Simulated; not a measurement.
# InGaN2 (P3m1): how far a G0W0 gap depends on its settings, part 2 of 3

unnamed code, plane waves.

## (5) Starting from HSE06

The input, input.yaml:

```yaml
crystal:
  lattice:
    - [3.359385202, 0.0, 0.0]
    - [-1.679692601, 2.909312926, 0.0]
    - [0.0, 0.0, 5.5048224418]
  atoms:
    - { symbol: In, position: [0.0, 0.0, 0.9976331357] }
    - { symbol: Ga, position: [0.6666666667, 0.3333333333, 0.4954792137] }
    - { symbol: "N", position: [0.6666666667, 0.3333333333, 0.1462007802] }
    - { symbol: "N", position: [0.0, 0.0, 0.6022858705] }
kpoints:
  mp_grid: { grid: [6, 6, 2] }
hamiltonian:
  xc: hse06
scf:
  occupations: { method: fixed }
gw:
  n_empty_bands: 202
  ecut_chi: 140
  qp_bands: [v2, c2]
  qp_kpoints: band_edges
  screening: { model: contour_deformation }
```

Command:

```
dft run input.yaml --threads 2 --pin off --max-ram 3686MiB --backend cpu --events-out ev --progress --plain --runs-dir out
```

The program printed:

```text
Warning: RAYON_NUM_THREADS=2 ignored (pool sized by the plan → 2); use --threads N
Engine: dft, aarch64-unknown-linux-gnu
Pseudopotentials: kind: paw
Pseudopotential: In, paw, valence charge 13, recommended cutoff 420 eV (normal), In.paw
Pseudopotential: Ga, paw, valence charge 13, recommended cutoff 420 eV (normal), Ga.paw
Pseudopotential: N, paw, valence charge 5, recommended cutoff 420 eV (normal), N.paw
Functional definition: HSE06
  parameter a = 0.25
  parameter omega = 0.11/bohr
  exchange = pbe_x - a*pbe_x_sr(omega) + a*exact_x_sr(omega)
  correlation = pbe_c
davidson cushion auto → on  (no smearing: the cushion is to keep the highest requested band from converging to the state above it; pin scf.eigensolver.cushion to override)
Crystal: 4 atoms, lattice volume = 53.801 Å³
Basis set: ecut = 420 eV, 1099 PW (Γ)
Bands: 22, of which v1, the nominal top of the filled ones, is band 18 counted from 1 (17 counted from 0)
Symmetry: 6 space group operations
Space group: P3m1 (ITA 156), of the structure as read, at distance tolerance 3.8e-5 Å
k-points: 14 of 72 (time reversal used)
Non-local potential: In, projectors of the file, l = 0: 2, l = 1: 2, l = 2: 2, l = 3: 2
Non-local potential: Ga, projectors of the file, l = 0: 2, l = 1: 2, l = 2: 3, l = 3: 1
Non-local potential: N, projectors of the file, l = 0: 2, l = 1: 2, l = 2: 1
PAW form: soft (Blöchl's): semilocal exchange-correlation on the pseudo side does not see the compensation charge
PAW frozen core: In, regenerated for the run's functional, and the local potential with it (the file was generated under x = pbe(κ = 0.804, μ = 0.2195149727645171), c = pbe(β = 0.06672455060314922))
PAW frozen core: Ga, regenerated for the run's functional, and the local potential with it (the file was generated under x = pbe(κ = 0.804, μ = 0.2195149727645171), c = pbe(β = 0.06672455060314922))
PAW frozen core: N, regenerated for the run's functional, and the local potential with it (the file was generated under x = pbe(κ = 0.804, μ = 0.2195149727645171), c = pbe(β = 0.06672455060314922))
PAW one-centre angular grid: In, 590 points (default); XC on 64 Gauss nodes
PAW one-centre angular grid: Ga, 590 points (default); XC on 64 Gauss nodes
PAW one-centre angular grid: N, 110 points (default); XC on 64 Gauss nodes
Initial density: superposition of atomic densities (neutral atoms: chi_scale 0, normalization atom), corrected by the library's trained network
Initial wavefunctions: pseudopotential atomic-orbital guess
Functional: x = pbe(κ = 0.804, μ = 0.2195149727645171), c = pbe(β = 0.06672455060314922), warm-up for x = pbe(κ = 0.804, μ = 0.2195149727645171) + 0.25 (exact − pbe) at short range (hse, ω = 0.20786987370883472 Å⁻¹), c = pbe(β = 0.06672455060314922); HSE06 as pw.x's `hse` composes it (authors' and Libxc's form: `xc: wpbeh`)
SCF iter   1: F=—  HF=-10149.213098 eV  |F-HF|=—  |Δ(HF+E_count)|=         —  Δρ=2.27e-3  dr2=3.33e-3  ethr=1.77e-3  ⟨swp⟩=7.4  Hψ=1444  notcnv=0
preconditioner: auto → none  [insulator: Δε(μ)=0.351 eV  Ē_g=15.579 eV  n_scr=22 (ndim 8)  ℏωp=30.4 eV  f_vac=0.011]
SCF iter   2: F=—  HF=-10149.214321 eV  |F-HF|=—  |Δ(HF+E_count)|=   1.22e-3  Δρ=1.58e-3  dr2=1.73e-3  ethr=9.26e-6  ⟨swp⟩=5.0  Hψ=1110  notcnv=0
iter 3 solved again at ethr=3.41e-7 eV; its pass at ethr=4.81e-6 eV (dr2=1.23e-4 eV) is discarded
SCF iter   3: F=—  HF=-10149.214007 eV  |F-HF|=—  |Δ(HF+E_count)|=   3.15e-4  Δρ=5.38e-4  dr2=1.22e-4  ethr=3.41e-7  ⟨swp⟩=2.6  Hψ=1469  notcnv=0  defer=1
SCF iter   4: F=—  HF=-10149.214057 eV  |F-HF|=—  |Δ(HF+E_count)|=   5.05e-5  Δρ=2.16e-4  dr2=2.01e-5  ethr=3.39e-7  ⟨swp⟩=3.1  Hψ=788  notcnv=0  defer=1
SCF iter   5: F=-10149.214081 eV  HF=-10149.214078 eV  |F-HF|=2.30e-6  |Δ(HF+E_count)|=   2.11e-5  Δρ=7.62e-5  dr2=1.70e-6  ethr=5.58e-8  ⟨swp⟩=3.4  Hψ=866  notcnv=0
SCF 1 stopped early in 5 iterations: F = -10149.214081 eV  dr2 = 1.70e-6
Initial density: handed on by an earlier stage of this run
Initial wavefunctions: those handed on with the density
Functional: x = pbe(κ = 0.804, μ = 0.2195149727645171) + 0.25 (exact − pbe) at short range (hse, ω = 0.20786987370883472 Å⁻¹), c = pbe(β = 0.06672455060314922); HSE06 as pw.x's `hse` composes it (authors' and Libxc's form: `xc: wpbeh`)
Exchange kernel: α = 0.2500, screened, ω = 0.2079 Å⁻¹, Wigner–Seitz truncation, v(0) = 1010.5155 eV·Å³, q-mesh 6×6×2, nearest image of the exchange supercell L = 11.01 Å, pair-density grid 20×20×27, without the augmentation charges, whose exchange is taken in its separable form by FFT convolution over the k-point mesh (sized by the pseudopotential files, 20×20×40 at the most), smooth part of the exact exchange by density-matrix convolution
Frozen-core exchange: fock
SCF iter   1: F=—  HF=-10153.502869 eV  |F-HF|=—  |Δ(HF+E_count)|=         —  Δρ=1.34e-2  dr2=4.54e-2  ethr=4.71e-8  ⟨swp⟩=10.4  Hψ=2341  notcnv=0
preconditioner: auto → none  [insulator: Δε(μ)=1.363 eV  Ē_g=18.276 eV  n_scr=22 (ndim 8)  ℏωp=30.4 eV  f_vac=0.010]
SCF iter   2: F=—  HF=-10153.484700 eV  |F-HF|=—  |Δ(HF+E_count)|=   1.82e-2  Δρ=4.03e-3  dr2=6.43e-3  ethr=4.71e-8  ⟨swp⟩=6.9  Hψ=1694  notcnv=0
SCF iter   3: F=—  HF=-10153.500150 eV  |F-HF|=—  |Δ(HF+E_count)|=   1.54e-2  Δρ=3.44e-3  dr2=3.21e-3  ethr=4.71e-8  ⟨swp⟩=6.4  Hψ=1633  notcnv=0
SCF iter   4: F=—  HF=-10153.499480 eV  |F-HF|=—  |Δ(HF+E_count)|=   6.70e-4  Δρ=1.12e-3  dr2=3.11e-4  ethr=4.71e-8  ⟨swp⟩=5.0  Hψ=1343  notcnv=0
SCF iter   5: F=—  HF=-10153.499765 eV  |F-HF|=—  |Δ(HF+E_count)|=   2.85e-4  Δρ=6.40e-4  dr2=2.49e-4  ethr=4.71e-8  ⟨swp⟩=5.0  Hψ=1200  notcnv=0
SCF iter   6: F=—  HF=-10153.499715 eV  |F-HF|=—  |Δ(HF+E_count)|=   5.02e-5  Δρ=2.73e-4  dr2=6.25e-5  ethr=4.71e-8  ⟨swp⟩=4.8  Hψ=1236  notcnv=0
SCF iter   7: F=-10153.499698 eV  HF=-10153.499700 eV  |F-HF|=1.81e-6  |Δ(HF+E_count)|=   1.49e-5  Δρ=5.26e-5  dr2=6.98e-6  ethr=4.71e-8  ⟨swp⟩=3.5  Hψ=826  notcnv=0
SCF 2 stopped early in 7 iterations: F = -10153.499698 eV  dr2 = 6.98e-6
hybrid outer 1: dexx = +1.798e-2 eV, tail = 4.69e-5 eV
Exchange kernel: α = 0.2500, screened, ω = 0.2079 Å⁻¹, Wigner–Seitz truncation, v(0) = 1010.5155 eV·Å³, q-mesh 6×6×2, nearest image of the exchange supercell L = 11.01 Å, pair-density grid 20×20×27, without the augmentation charges, whose exchange is taken in its separable form by FFT convolution over the k-point mesh (sized by the pseudopotential files, 20×20×40 at the most), smooth part of the exact exchange by density-matrix convolution
Frozen-core exchange: fock
SCF iter   1: F=—  HF=-10153.499183 eV  |F-HF|=—  |Δ(HF+E_count)|=         —  Δρ=6.05e-5  dr2=2.05e-6  ethr=6.51e-7  ⟨swp⟩=3.5  Hψ=748  notcnv=0
preconditioner: auto → none  [insulator: Δε(μ)=1.414 eV  Ē_g=18.175 eV  n_scr=22 (ndim 8)  ℏωp=30.4 eV  f_vac=0.012]
SCF iter   2: F=—  HF=-10153.499185 eV  |F-HF|=—  |Δ(HF+E_count)|=   1.37e-6  Δρ=2.73e-5  dr2=5.02e-7  ethr=5.14e-9  ⟨swp⟩=4.2  Hψ=1139  notcnv=0  defer=3
iter 3 solved again at ethr=1.77e-11 eV; its pass at ethr=1.13e-9 eV (dr2=6.36e-9 eV) is discarded
SCF iter   3: F=-10153.499185 eV  HF=-10153.499185 eV  |F-HF|=4.73e-9  |Δ(HF+E_count)|=   8.66e-8  Δρ=5.50e-6  dr2=1.70e-8  ethr=1.77e-11  ⟨swp⟩=4.0  Hψ=1685  notcnv=0
SCF 3 converged in 3 iterations: F = -10153.499185 eV  dr2 = 1.70e-8
hybrid outer 2: dexx = +7.921e-7 eV, tail = 5.30e-8 eV, Δε = 2.52e-3 eV (about 9.76e-5 eV left of the loop's levels)
NSCF: frozen V_eff on 14 k-points
Exchange-term sweep: 0 of 14 (spin, k) points
Exchange-term sweep: 1 of 14 (spin, k) points
Exchange-term sweep: 2 of 14 (spin, k) points
Exchange-term sweep: 3 of 14 (spin, k) points
Exchange-term sweep: 4 of 14 (spin, k) points
Exchange-term sweep: 5 of 14 (spin, k) points
Exchange-term sweep: 6 of 14 (spin, k) points
Exchange-term sweep: 7 of 14 (spin, k) points
Exchange-term sweep: 8 of 14 (spin, k) points
Exchange-term sweep: 9 of 14 (spin, k) points
Exchange-term sweep: 10 of 14 (spin, k) points
Exchange-term sweep: 11 of 14 (spin, k) points
Exchange-term sweep: 12 of 14 (spin, k) points
Exchange-term sweep: 13 of 14 (spin, k) points
Exchange-term sweep: 14 of 14 (spin, k) points
G₀W₀ screening: q 1/14
G₀W₀ screening: q 2/14 (q-point 11)
G₀W₀ screening: q 3/14 (q-point 12)
G₀W₀ screening: q 4/14 (q-point 3)
G₀W₀ screening: q 5/14 (q-point 4)
G₀W₀ screening: q 6/14 (q-point 5)
G₀W₀ screening: q 7/14 (q-point 6)
G₀W₀ screening: q 8/14 (q-point 9)
G₀W₀ screening: q 9/14 (q-point 10)
G₀W₀ screening: q 10/14 (q-point 7)
G₀W₀ screening: q 11/14 (q-point 8)
G₀W₀ screening: q 12/14 (q-point 13)
G₀W₀ screening: q 13/14 (q-point 14)
G₀W₀ screening: q 14/14 (q-point 2)
G₀W₀ self-energy: k 1/11
G₀W₀ self-energy: k 2/11
G₀W₀ self-energy: k 3/11
G₀W₀ self-energy: k 4/11
G₀W₀ self-energy: k 5/11
G₀W₀ self-energy: k 6/11
G₀W₀ self-energy: k 7/11
G₀W₀ self-energy: k 8/11
G₀W₀ self-energy: k 9/11
G₀W₀ self-energy: k 10/11
G₀W₀ self-energy: k 11/11
hybrid SCF converged: 2 outer / 10 inner (+5 warm-up), last move |dexx| = 7.92e-7 eV, tail = 5.30e-8 eV
Stability not checked: this state was not tested for a lower state beside it, because the functional holds exact exchange (a hybrid, or Hartree-Fock), whose exchange loop this test does not read (fock_operator; see scf.lower_state_search)
Free energy (F): -10153.499184 eV
Frozen-core exchange: fock
Harris-Foulkes:  -10153.499184 eV  (|F-HF|=4.73e-9)
Internal energy: -10153.499184 eV  (E = F + TS)
E sigma→0 (E₀):  -10153.499184 eV
Fermi energy:    8.977665 eV
--- Per-component energies (eV) ---
  E_band       = -80.259326
  E_kinetic    = 620.431299
  E_local      = -3261.139976  (includes V_loc(G=0)·N_el)
  E_nonlocal   = 889.419859
  E_hartree    = 1413.534895
  E_xc         = -321.752254
  E_vxc        = -246.164467  (∫ρ·V_xc dr)
  E_exx        = -107.756595  (= α·E_x^exact, valence–valence)
  E_paw        = -6386.693211  (= ΣΔE_a)
  E_vpaw       = -694.363515  (= ΣTr[D̂ρ^β])
  E_aug_tail   = 0.000141  (compensation charges beyond the density's cutoff)
  E_ewald      = -3000.122525
  E_core_change = 0.579181  (= ΣΔE_core)
  E_smearing   = -0.000000  (= −TS)
  E_closure    = -0.000000  (closes the sum)
  Σ components = -10153.499184   (vs F -10153.499184, Δ=-1.82e-12)
--- Band table (eV; the first three rows and the last of 14) ---
  k-point 0: bands = ["-7.9214", "-7.8272", "-7.0143", "-7.0143", "-6.8437", "-6.8437", "-6.5354", "-5.8797", "-5.8797", "-5.4492", "-5.4492", "-4.1897", "1.9224", "7.6878", "7.6878", "8.6624", "8.9777", "8.9777", "10.3916", "13.6016"]
  k-point 1: bands = ["-7.8642", "-7.7238", "-7.0148", "-7.0148", "-6.8452", "-6.8452", "-6.0696", "-5.8769", "-5.8769", "-5.4515", "-5.4515", "-5.3718", "4.6387", "5.1714", "7.9598", "7.9598", "8.6790", "8.6790", "12.7893", "13.4339"]
  k-point 2: bands = ["-7.9064", "-7.7894", "-6.9863", "-6.8897", "-6.8436", "-6.8397", "-6.4843", "-5.7949", "-5.7436", "-5.4945", "-5.4521", "-3.9616", "2.2891", "6.0192", "7.2317", "7.2353", "8.5112", "8.7411", "12.0182", "14.8032"]
  k-point 13: bands = ["-7.9069", "-7.7604", "-6.9400", "-6.8830", "-6.8493", "-6.7260", "-5.8483", "-5.7347", "-5.5595", "-5.5139", "-4.2350", "-3.2014", "2.5430", "3.2607", "4.6521", "5.1956", "7.0503", "7.6382", "15.6755", "15.7450"]
  guard bands above this table: 2 of the run's 22 bands. The solve was not asked for them (output.publish_guard_bands: true or output.eigenvalues: true publishes all)
--- G₀W₀: contour deformation, 7 samples at zero and on the imaginary axis and 1 off it, 72 q-points, 202 empty bands' worth ---
  eigenvalues of the whole cell's RPA ε∞ on this k-mesh (on a slab, of 1 + 4πα/V) = 6.7340, 6.9712, 6.9712; static W/v taken at q = 0 is 0.146192
  bands read: the sum over 220 bands ends inside a degenerate multiplet in 1 slot, whose members it reads at an even weight; the widest, k=1: bands 220 to 221 (counted from 1) at 1/2 each
  gw.qp_kpoints: band_edges: 11 of 14 stored k-points solved, in 1 pass; an edge of the gap read off the rows below is read off those points alone
    valence top: of the k-points left out ik 8 came nearest to being solved in a further pass, in band 18 (counted from 1, as in the quasiparticle table): it holds the edge there only if its correction is more favourable than any solved in that band by at least 0.922 eV; those differ by 0.146 eV
    conduction bottom: of the k-points left out ik 8 came nearest to being solved in a further pass, in band 19 (counted from 1, as in the quasiparticle table): it holds the edge there only if its correction is more favourable than any solved in that band by at least 2.886 eV; those differ by 0.291 eV
    ik  band        ε_KS         Σx   Σc(E_QP)       V_xc       Z   E_QP_lin       E_QP  E_QP is
     0    17      8.9777   -22.8797     2.6711   -20.2719  0.7652     9.0409     9.0410  root
     0    18      8.9777   -22.8797     2.6711   -20.2719  0.7652     9.0409     9.0410  root
     0    19     10.3916   -10.8237    -3.3976   -14.4318  0.8008    10.6031    10.6021  root
     0    20     13.6016    -9.4175    -4.2384   -13.8425  0.8038    13.7890    13.7882  root
     1    17      8.6790   -22.6694     2.8124   -19.9031  0.7641     8.7251     8.7251  root
     1    18      8.6790   -22.6694     2.8124   -19.9031  0.7641     8.7251     8.7251  root
     1    19     12.7893   -10.4504    -3.8760   -14.5955  0.7917    13.0601    13.0583  root
     1    20     13.4339   -10.6119    -4.0063   -14.8664  0.7907    13.6836    13.6821  root
     2    17      8.5112   -22.5975     2.7703   -19.8409  0.7631     8.5248     8.5249  root
     2    18      8.7411   -22.7315     2.7391   -20.0396  0.7642     8.7882     8.7882  root
     2    19     12.0182   -11.5349    -3.4328   -15.2447  0.7887    12.2972    12.2953  root
     2    20     14.8032    -9.6928    -4.4346   -14.3600  0.7925    15.0373    15.0359  root
     3    17      7.6430   -21.6438     2.9191   -18.7038  0.7599     7.6221     7.6221  root
     3    18      8.3318   -22.3991     2.8751   -19.5497  0.7628     8.3574     8.3574  root
     3    19     13.5141   -10.4968    -4.0123   -14.7831  0.7821    13.7901    13.7882  root
     3    20     14.3977   -10.4925    -4.2235   -14.9876  0.7856    14.6713    14.6693  root
     4    17      7.6154   -21.6117     2.8533   -18.7238  0.7606     7.5808     7.5808  root
     4    18      8.2442   -22.3551     2.8632   -19.5108  0.7620     8.2630     8.2630  root
     4    19     13.6397    -9.9878    -4.0808   -14.3076  0.7881    13.8802    13.8787  root
     4    20     15.2895    -8.4838    -4.4333   -13.0441  0.8011    15.4169    15.4164  root
     5    17      7.0751   -20.9814     2.9828   -17.9549  0.7558     7.0313     7.0313  root
     5    18      7.6599   -21.8296     2.9978   -18.8265  0.7594     7.6546     7.6546  root
     5    19     13.5784    -9.1845    -4.0831   -13.4366  0.7964    13.7481    13.7475  root
     5    20     14.5685    -8.2686    -4.2195   -12.5971  0.8019    14.6777    14.6773  root
     6    17      6.7130   -20.6552     2.9481   -17.6244  0.7568     6.6301     6.6304  root
     6    18      7.9956   -22.1378     2.9142   -19.2318  0.7609     8.0037     8.0037  root
     6    19     14.2695    -8.6556    -4.2327   -13.0538  0.8001    14.4357    14.4350  root
     6    20     15.1711    -8.8077    -4.3019   -13.2072  0.7988    15.2689    15.2686  root
     7    17      7.2414   -21.2594     2.9841   -18.2511  0.7557     7.2172     7.2172  root
     7    18      7.3354   -21.5272     3.0552   -18.4558  0.7573     7.3192     7.3192  root
     7    19     13.4947    -8.2739    -4.1178   -12.4899  0.8068    13.5931    13.5928  root
     7    20     13.9427    -8.4174    -4.0802   -12.5877  0.8067    14.0330    14.0328  root
    11    17      6.9282   -21.6431     3.0362   -18.5590  0.7576     6.8802     6.8802  root
    11    18      7.4670   -21.2747     2.9602   -18.3039  0.7569     7.4565     7.4565  root
    11    19     14.2858    -9.1151    -4.2187   -13.4902  0.7955    14.4429    14.4423  root
    11    20     15.0465    -8.4399    -4.2919   -12.8469  0.7984    15.1619    15.1616  root
    12    17      6.0902   -20.4352     3.1475   -17.2214  0.7477     6.0237     6.0239  root
    12    18      6.3927   -20.9808     3.1749   -17.7230  0.7504     6.3096     6.3099  root
    12    19     14.7002    -7.0299    -4.0715   -11.0874  0.8103    14.6861    14.6861  root
    12    20     16.7609    -9.9567    -4.9163   -15.1609  0.7605    17.0516    17.0488  root
    13    17      7.0503   -21.7469     3.0360   -18.6724  0.7575     7.0118     7.0119  root
    13    18      7.6382   -21.4743     2.9544   -18.5250  0.7569     7.6433     7.6433  root
    13    19     15.6755    -7.8572    -4.4661   -12.4230  0.7987    15.7755    15.7752  root
    13    20     15.7450    -9.4335    -4.7351   -14.3526  0.7914    15.9299    15.9289  root
```

Run time: 3.3 min. Hardware: 2 threads of Arm Neoverse V1, shared host; peak memory 1.2 GiB.

With 202 empty bands and 140 eV for the screening, the 6×6×2 mesh shows 1.41 eV for HSE06 and 1.56 eV for the quasiparticles (+0.15 eV). The renormalisation factors Z of the two edge bands lie between 0.75 and 0.81.

## (6) Starting from LDA

Edit input.yaml of step 5 so:

```diff
@@ -13,3 +13,3 @@
 hamiltonian:
-  xc: hse06
+  xc: lda
 scf:
```

Command:

```
dft run input.yaml --threads 2 --pin off --max-ram 3686MiB --backend cpu --events-out ev --progress --plain --runs-dir out
```

The program printed (excerpt; [...] marks lines left out):

```text
Warning: RAYON_NUM_THREADS=2 ignored (pool sized by the plan → 2); use --threads N
[...]
[... 4 set-up lines as earlier in the session ...]
Functional definition: SPW92
[...]
Crystal: 4 atoms, lattice volume = 53.801 Å³
[...]
    11    19     13.3544    -9.8066    -4.6760   -15.0024  0.7176    13.9056    13.8742  root
    11    20     14.1042    -9.1522    -4.7365   -14.3779  0.7200    14.6207    14.5934  root
    13    17      7.5418   -21.8062     3.3709   -18.1639  0.6819     7.2606     7.2705  root
    13    18      8.0967   -21.4501     3.2388   -17.9946  0.6810     7.8748     7.8801  root
    13    19     14.5807   -10.0932    -5.3078   -16.0386  0.7077    15.2714    15.2183  root
    13    20     14.7320    -8.4237    -4.9531   -13.8493  0.7191    15.2311    15.2045  root
```

It took 2 min on 2 threads of Arm Neoverse V1, shared host; peak memory 0.57 GiB.

On its 6×6×2 mesh the gap goes from 0.34 eV (LDA) to 0.88 eV, a shift of +0.54 eV, with 202 empty bands and a screening cutoff of 140 eV. The renormalisation factors Z of the two edge bands lie between 0.68 and 0.73.

[end of part 2 of 3]
